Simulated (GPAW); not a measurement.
# HfPbO3 (Pm-3m) in GPAW: further runs

One crystal, HfPbO3, is run at these levels: PBEsol+U; tasks: band structure.

Program: GPAW 26.7.0. These are calculated values, not measurements. Logs are shortened: lines on timing, memory, paths and dates and some standing lists are left out, and cuts for length are marked. The log counts tension as positive stress, the text compression.

## 1. The structure

It takes space group Pm-3m (No. 221, cubic). The conventional cell has a = 4.155 Å, b = 4.155 Å, c = 4.155 Å, α = 90.00°, β = 90.00°, γ = 90.00°. Pb (site symmetry m-3m) has 12 O at 2.94 Å as nearest neighbours. Around Hf (site symmetry m-3m) lie 6 O at 2.08 Å. O (site symmetry 4/mmm) has 2 Hf at 2.08 Å as nearest neighbours.

The cell comes from a database or a generator and needn't be the stable form of this composition.

## 2. Band structure, PBEsol+U

The input, run.py:

```python
from ase import Atoms
from ase.dft.bandgap import bandgap
from ase.io import write
from ase.units import GPa
from gpaw import GPAW, PW, setup_paths

setup_paths.insert(0, '.')

atoms = Atoms(['Pb', 'Hf', 'O', 'O', 'O'],
              cell=[[4.155481, 0.0, 0.0],
                    [0.0, 4.155481, 0.0],
                    [0.0, 0.0, 4.155481]],
              scaled_positions=[[0.0, 0.0, 0.0],
                                [0.5, 0.5, 0.5],
                                [0.5, 0.5, 0.0],
                                [0.5, 0.0, 0.5],
                                [0.0, 0.5, 0.5]],
              pbc=True)

calc = GPAW(mode=PW(800),
            xc='PBEsol',
            kpts={'size': (7, 7, 7), 'gamma': True},
            occupations={'name': 'fermi-dirac', 'width': 0.05},
            setups={'Hf': ':d,6.0'},
            nbands=38,
            convergence={'density': 1e-05, 'energy': 1e-05},
            maxiter=150,
            txt='gpaw.txt')
atoms.calc = calc
energy = atoms.get_potential_energy()
forces = atoms.get_forces()
stress = atoms.get_stress()
calc.write('gs.gpw')
write('result.traj', atoms)
print(f'Energy: {energy:.6f} eV')
print('Forces (eV/A):')
print(forces.round(4))
print('Stress (GPa):', (stress / GPa).round(3))
print('Fermi level:', round(calc.get_fermi_level(), 4), 'eV')
print(f'Gap: {bandgap(calc)[0]:.4f} eV, direct: {bandgap(calc, direct=True)[0]:.4f} eV')

path = atoms.cell.bandpath('GXMGRX,MR', npoints=100, eps=1e-4)
bs_calc = calc.fixed_density(kpts=path, symmetry='off', nbands=56,
                             convergence={'bands': 'CBM+6.0', 'eigenstates': 1e-6}, txt='bands.txt')
bs = bs_calc.band_structure()
bs.write('bs.json')
print(f'Gap on the path: {bandgap(bs_calc)[0]:.4f} eV')
```

Potentials or basis: PAW data sets generated in the run's folder for this functional, pw.

Started as:

```console
> gpaw-setup -f PBEsol Hf O Pb
> OMP_NUM_THREADS=1 python run.py
```

gpaw.txt:

```text
__  _  _
 | _ |_)|_||  |
 |__||  | ||/\| - 26.7.0

Input parameters:
  mode=PW(ecut=800.0),
  convergence={'density': 1e-05, 'energy': 1e-05},
  kpts=MonkhorstPack(size=(7, 7, 7), gamma=True),
  maxiter=150,
  nbands=38,
  occupations=Occupations(name='fermi-dirac', width=0.05),
  setups={'Hf': ':d,6.0'},
  xc=XC(name='PBEsol')

Diagonalizing LCAO Hamiltonian
Converting LCAO to pw mode
    .---------.
   /|         |
  / |         |
 *  |         |
 |O |  Hf     |
 |  .---------.
 | /  O      /
 |/    O    /
 Pb--------*

Atoms  # Å, Bohr magnetons
|   | symbol |        x |        y |        z |    initial magnetic moments |
|---|--------|----------|----------|----------|-----------------------------|
| 0 |     Pb | 0.000000 | 0.000000 | 0.000000 | ( 0.0000,  0.0000,  0.0000) |
| 1 |     Hf | 2.077740 | 2.077740 | 2.077740 | ( 0.0000,  0.0000,  0.0000) |
| 2 |      O | 2.077740 | 2.077740 | 0.000000 | ( 0.0000,  0.0000,  0.0000) |
| 3 |      O | 2.077740 | 0.000000 | 2.077740 | ( 0.0000,  0.0000,  0.0000) |
| 4 |      O | 0.000000 | 2.077740 | 2.077740 | ( 0.0000,  0.0000,  0.0000) |

Unit cell  # Å
| periodic |        x |        y |        z |  lengths |    angles |
|----------|----------|----------|----------|----------|-----------|
|      yes | 4.155481 | 0.000000 | 0.000000 | 4.155481 | 90.000000 |
|      yes | 0.000000 | 4.155481 | 0.000000 | 4.155481 | 90.000000 |
|      yes | 0.000000 | 0.000000 | 4.155481 | 4.155481 | 90.000000 |

Number of symmetries: 48
Symmetry operations  # r_c * U_cc + t_c -> r_c
|    | kind |            matrix            |
|----|------|------------------------------|
|  0 |  E   |  1, 0, 0,  0, 1, 0,  0, 0, 1 |
|  1 |  σ   |  1, 0, 0,  0, 1, 0,  0, 0,-1 |
|  2 |  σ   |  1, 0, 0,  0, 0, 1,  0, 1, 0 |
|  3 |  C4  |  1, 0, 0,  0, 0, 1,  0,-1, 0 |
|  4 |  C4  |  1, 0, 0,  0, 0,-1,  0, 1, 0 |
|  5 |  σ   |  1, 0, 0,  0, 0,-1,  0,-1, 0 |
|  6 |  σ   |  1, 0, 0,  0,-1, 0,  0, 0, 1 |
|  7 |  C2  |  1, 0, 0,  0,-1, 0,  0, 0,-1 |
|  8 |  σ   |  0, 1, 0,  1, 0, 0,  0, 0, 1 |
|  9 |  C2  |  0, 1, 0,  1, 0, 0,  0, 0,-1 |
| 10 |  C3  |  0, 1, 0,  0, 0, 1,  1, 0, 0 |
| 11 |  S6  |  0, 1, 0,  0, 0, 1, -1, 0, 0 |
| 12 |  S6  |  0, 1, 0,  0, 0,-1,  1, 0, 0 |
| 13 |  C3  |  0, 1, 0,  0, 0,-1, -1, 0, 0 |
| 14 |  C4  |  0, 1, 0, -1, 0, 0,  0, 0, 1 |
| 15 |  S4  |  0, 1, 0, -1, 0, 0,  0, 0,-1 |
| 16 |  C3  |  0, 0, 1,  1, 0, 0,  0, 1, 0 |
| 17 |  S6  |  0, 0, 1,  1, 0, 0,  0,-1, 0 |
| 18 |  σ   |  0, 0, 1,  0, 1, 0,  1, 0, 0 |
| 19 |  C4  |  0, 0, 1,  0, 1, 0, -1, 0, 0 |
| 20 |  C2  |  0, 0, 1,  0,-1, 0,  1, 0, 0 |
| 21 |  S4  |  0, 0, 1,  0,-1, 0, -1, 0, 0 |
| 22 |  S6  |  0, 0, 1, -1, 0, 0,  0, 1, 0 |
| 23 |  C3  |  0, 0, 1, -1, 0, 0,  0,-1, 0 |
| 24 |  S6  |  0, 0,-1,  1, 0, 0,  0, 1, 0 |
| 25 |  C3  |  0, 0,-1,  1, 0, 0,  0,-1, 0 |
| 26 |  C4  |  0, 0,-1,  0, 1, 0,  1, 0, 0 |
| 27 |  σ   |  0, 0,-1,  0, 1, 0, -1, 0, 0 |
| 28 |  S4  |  0, 0,-1,  0,-1, 0,  1, 0, 0 |
| 29 |  C2  |  0, 0,-1,  0,-1, 0, -1, 0, 0 |
| 30 |  C3  |  0, 0,-1, -1, 0, 0,  0, 1, 0 |
| 31 |  S6  |  0, 0,-1, -1, 0, 0,  0,-1, 0 |
| 32 |  C4  |  0,-1, 0,  1, 0, 0,  0, 0, 1 |
| 33 |  S4  |  0,-1, 0,  1, 0, 0,  0, 0,-1 |
| 34 |  S6  |  0,-1, 0,  0, 0, 1,  1, 0, 0 |
| 35 |  C3  |  0,-1, 0,  0, 0, 1, -1, 0, 0 |
| 36 |  C3  |  0,-1, 0,  0, 0,-1,  1, 0, 0 |
| 37 |  S6  |  0,-1, 0,  0, 0,-1, -1, 0, 0 |
| 38 |  σ   |  0,-1, 0, -1, 0, 0,  0, 0, 1 |
| 39 |  C2  |  0,-1, 0, -1, 0, 0,  0, 0,-1 |
| 40 |  σ   | -1, 0, 0,  0, 1, 0,  0, 0, 1 |
| 41 |  C2  | -1, 0, 0,  0, 1, 0,  0, 0,-1 |
| 42 |  C2  | -1, 0, 0,  0, 0, 1,  0, 1, 0 |
| 43 |  S4  | -1, 0, 0,  0, 0, 1,  0,-1, 0 |
| 44 |  S4  | -1, 0, 0,  0, 0,-1,  0, 1, 0 |
| 45 |  C2  | -1, 0, 0,  0, 0,-1,  0,-1, 0 |
| 46 |  C2  | -1, 0, 0,  0,-1, 0,  0, 0, 1 |
| 47 |  i   | -1, 0, 0,  0,-1, 0,  0, 0,-1 |

BZ-sampling:
  Number of BZ points: 343
  Number of IBZ points: 20

  Monkhorst-Pack size: [7, 7, 7]
  Monkhorst-Pack shift: [0, 0, 0]

K-points  # in reciprocal-cell coordinates
|     |                                coordinates |     weight |
|-----|--------------------------------------------|------------|
|   0 | (  0.00000000,   0.00000000,   0.00000000) | 0.00291545 |
|   1 | (  0.14285714,   0.00000000,   0.00000000) | 0.01749271 |
|   2 | (  0.14285714,   0.14285714,   0.00000000) | 0.03498542 |
|   3 | (  0.14285714,   0.14285714,   0.14285714) | 0.02332362 |
|   4 | (  0.28571429,   0.00000000,   0.00000000) | 0.01749271 |
|   5 | (  0.28571429,   0.14285714,   0.00000000) | 0.06997085 |
|   6 | (  0.28571429,   0.14285714,   0.14285714) | 0.06997085 |
|   7 | (  0.28571429,   0.28571429,   0.00000000) | 0.03498542 |
|   8 | (  0.28571429,   0.28571429,   0.14285714) | 0.06997085 |
|   9 | (  0.28571429,   0.28571429,   0.28571429) | 0.02332362 |
| ... |                                            |            |
|  19 | (  0.42857143,   0.42857143,   0.42857143) | 0.02332362 |

Plane wave coefficients: 3743
Cutoff: 800.0 eV

Spin-components: 1 (collinear spins)
Bands:           38
Projectors:      27
Spin-degeneracy: 2
Datatype:        complex128

Parallelization:
  kpt:    1
  domain: 1
  band:   1

Density:
  Valence electrons: 44.0
  Components: 1
  Grid points: [28 28 28]
  Charge: 0.0  # |e|

Potential:
  Grid points: [28 28 28]

species:
  Pb:
    name:    Lead
    Z:       82.0
    valence: 14
    core:    68
    charge:  0.0  # [|e|]
    compensation charges:
      type: gauss
      rc: 0.38  # [Å]
      lmax: 2
    cutoffs:
      filter: 2.36  # [Å]
      core: 2.43  # [Å]
    projectors
    | kind |    occ | energy [eV] | rcut [Å] |
    |------|--------|-------------|----------|
    |   6s |  2.000 |     -12.024 |    1.259 |
    |   6p |  2.000 |      -3.525 |    1.275 |
    |   5d | 10.000 |     -21.194 |    1.217 |
    |    s |        |      15.187 |    1.259 |
    |    p |        |      23.686 |    1.275 |
    |    d |        |       6.017 |    1.217 |

    Using partial waves for Pb as LCAO basis

  Hf:
    name:    Hafnium
    Z:       72.0
    valence: 12
    core:    60
    charge:  0.0  # [|e|]
    Hubbard: {U: 6.0,  # eV
              l: 2,
              scale: True}
    compensation charges:
      type: gauss
      rc: 0.41  # [Å]
      lmax: 2
    cutoffs:
      filter: 2.36  # [Å]
      core: 4.02  # [Å]
    projectors
    | kind |    occ | energy [eV] | rcut [Å] |
    |------|--------|-------------|----------|
    |   5s |  2.000 |     -66.855 |    1.397 |
    |   6s |  2.000 |      -5.120 |    1.397 |
    |   5p |  6.000 |     -35.615 |    1.307 |
    |   6p |  0.000 |      -1.375 |    1.307 |
    |   5d |  2.000 |      -2.724 |    1.334 |
    |    d |        |      24.487 |    1.334 |

    Using partial waves for Hf as LCAO basis

  O:
    name:    Oxygen
    Z:       8.0
    valence: 6
    core:    2
    charge:  0.0  # [|e|]
    compensation charges:
      type: gauss
      rc: 0.21  # [Å]
      lmax: 2
    cutoffs:
      filter: 1.17  # [Å]
      core: 0.83  # [Å]
    projectors
    | kind |    occ | energy [eV] | rcut [Å] |
    |------|--------|-------------|----------|
    |   2s |  2.000 |     -23.808 |    0.688 |
    |   2p |  4.000 |      -8.972 |    0.598 |
    |    s |        |       3.404 |    0.688 |
    |    p |        |      18.239 |    0.598 |
    |    d |        |       0.000 |    0.619 |

    Using partial waves for O as LCAO basis

Reference energy: -982987.270387  # eV

eigensolver:
  PPCG
  Converge bands: occupied
  niter=2

density mixing:
  MSR1-Mixer
  Pratt-step length: 0.05
  Maximum mixing coefficient: 0.75
  Old densities: 10
  SVD Regularization: 0.005
  Good broyden scale: 1.0
  Trust region scale: 1.0
  Backstep threshold: 4.0
  History deletion threshold: 6.0
  Fourier metric: weight=20.0, sigma=0.015

occupation numbers:
  Fermi-Dirac:
    width: 0.0500  # eV

poisson solver:
  ecut: 6400.0  # eV

xc functional:
  name: PBEsol with 2 nearest neighbor stencil

convergence criteria:
- Maximum integral of absolute [dens]ity change: 1e-05 electrons / valence electron
- Maximum [total energy] change in last 3 cyles: 1e-05 eV / valence electron
- Maximum integral of absolute [eigenst]ate change: 4e-08 eV^2 / valence electron
maximum number of iterations: 150

SCF iterations
|iter     | |      energy | eigst |  dens |
|---------|-|-------------|-------|-------|
|iter:   1| |  -43.914991 | +0.21 |       |
|iter:   2| |  -41.918030 | -1.34 | -0.85 |
|iter:   3| |  -36.947822 | -0.75 | -0.91 |
|iter:   4| |  -36.943247 | -2.87 | -1.48 |
|iter:   5| |  -36.967989 | -3.18 | -1.71 |
|iter:   6| |  -36.970573 | -4.53 | -2.65 |
|iter:   7| |  -36.971743 | -5.02 | -2.99 |
|iter:   8| |  -36.971832 | -6.10 | -3.70 |
|iter:   9| |  -36.971836c| -7.08 | -4.26 |
|iter:  10| |  -36.971836c| -7.74c| -5.03c|

Converged in 10 steps
Energy contributions relative to reference atoms: (reference = -982987.270387)

Energy contributions:
  Kinetic:          42.649750
  Coulomb:         -48.452930
  Zero:              0.548182
  External:          0.000000
  Xc:              -31.716839
  Entropy:          -0.000000
  Spinorbit:         0.000000
  ----------------------------
  Free energy:     -36.971836
  Extrapolated:    -36.971836

dipole moment: (-29.218788, -29.218788, -29.218788)  # |e|*Ang

Fermi level: 7.340
Eigenvalues  # (at kpt = [0.000, 0.000, 0.000])
| band index |      eig [eV] | occ [0-2] |
|------------|---------------|-----------|
|          0 |       -54.932 |     2.000 |
|        ... |               |           |
|         14 |         3.425 |     2.000 |
|         15 |         3.425 |     2.000 |
|         16 |         5.272 |     2.000 |
|         17 |         5.272 |     2.000 |
|         18 |         5.272 |     2.000 |
|         19 |         5.672 |     2.000 |
[... 8 lines left out ...]
|         28 |        14.978 |     0.000 |
|         29 |        14.978 |     0.000 |
|        ... |               |           |
|         37 |        23.865 |     0.000 |

Gap: 2.546 eV
Transition (v -> c):
  (s=0, k=19, n=21, [0.43, 0.43, 0.43]) -> (s=0, k=10, n=22, [0.43, 0.00, 0.00])
Direct/indirect transitions are different
Direct gap: 2.685 eV
Transition at: (s=0, k=10, n=21, [0.43, 0.00, 0.00])

Forces  # eV/Ang
|        x |       y |       z |
|----------|---------|---------|
|  0.00000 | 0.00000 | 0.00000 |  # Pb   0
|  0.00000 | 0.00000 | 0.00000 |  # Hf   1
| -0.00000 | 0.00000 | 0.00000 |  # O    2
|  0.00000 | 0.00000 | 0.00000 |  # O    3
|  0.00000 | 0.00000 | 0.00000 |  # O    4

Stress tensor  # eV/Ang^3
|         x |         y |         z |
|-----------|-----------|-----------|
| -0.023531 | -0.000000 |  0.000000 |
| -0.000000 | -0.023531 |  0.000000 |
|  0.000000 |  0.000000 | -0.023531 |

# Writing to gs.gpw (mode='')
```

It took 3.6 min on 1 thread of Arm Neoverse V2, shared host; peak memory 0.72 GiB.

Results:

| Property | Result |
| --- | --- |
| Free energy | -36.9718 eV |
| Pressure | 3.8 GPa |
| Band gap along the path | 2.24 eV, indirect (least direct gap 2.30 eV) |

Levels at the corners of the path, in eV from the valence-band top:
```tsv
point	band 19	band 20	band 21	band 22	band 23	band 24	band 25	band 26
Γ	-1.02	-0.62	-0.62	-0.62	5.90	5.90	5.90	6.37
X	-1.27	-0.60	-0.60	-0.06	2.24	5.23	5.23	6.00
M	-1.84	-1.35	-1.28	0.00	4.20	4.36	4.36	8.17
Γ	-1.02	-0.62	-0.62	-0.62	5.90	5.90	5.90	6.37
R	-3.61	-0.02	-0.02	-0.02	5.71	5.71	5.71	10.01
X	-1.27	-0.60	-0.60	-0.06	2.24	5.23	5.23	6.00
M	-1.84	-1.35	-1.28	0.00	4.20	4.36	4.36	8.17
R	-3.61	-0.02	-0.02	-0.02	5.71	5.71	5.71	10.01
```

Caveat: spin-orbit coupling is left out, which moves the levels of the heavy elements.

## 3. Band structure, PBEsol+U

run.py: that of step 2 with these lines changed.

```diff
@@ -23,3 +23,3 @@
             occupations={'name': 'fermi-dirac', 'width': 0.05},
-            setups={'Hf': ':d,6.0'},
+            setups={'Hf': ':d,8.0'},
             nbands=38,
```

Potentials or basis: PAW data sets generated in the run's folder for this functional, pw.

Started as:

```console
> gpaw-setup -f PBEsol Hf O Pb
> OMP_NUM_THREADS=1 python run.py
```

Wall time 3.7 min (1 thread of Arm Neoverse V2, shared host); peak memory 0.72 GiB.

Results (log left out):

```
Free energy             : -35.7520 eV
Pressure                : 6.7 GPa
Band gap along the path : 2.22 eV, indirect (least direct gap 2.29 eV)
```

Levels at the corners of the path, in eV from the valence-band top:
```
point  band 20  band 21  band 22  band 23  band 24  band 25
    Γ    -0.66    -0.66    -0.66     6.36     6.36     6.36
    X    -0.64    -0.64    -0.07     2.22     5.24     5.24
    M    -1.35    -1.29     0.00     4.18     4.36     4.36
    Γ    -0.66    -0.66    -0.66     6.36     6.36     6.36
    R    -0.03    -0.03    -0.03     5.72     5.72     5.72
    X    -0.64    -0.64    -0.07     2.22     5.24     5.24
    M    -1.35    -1.29     0.00     4.18     4.36     4.36
    R    -0.03    -0.03    -0.03     5.72     5.72     5.72
```

Caveat: spin-orbit coupling is left out, which moves the levels of the heavy elements.
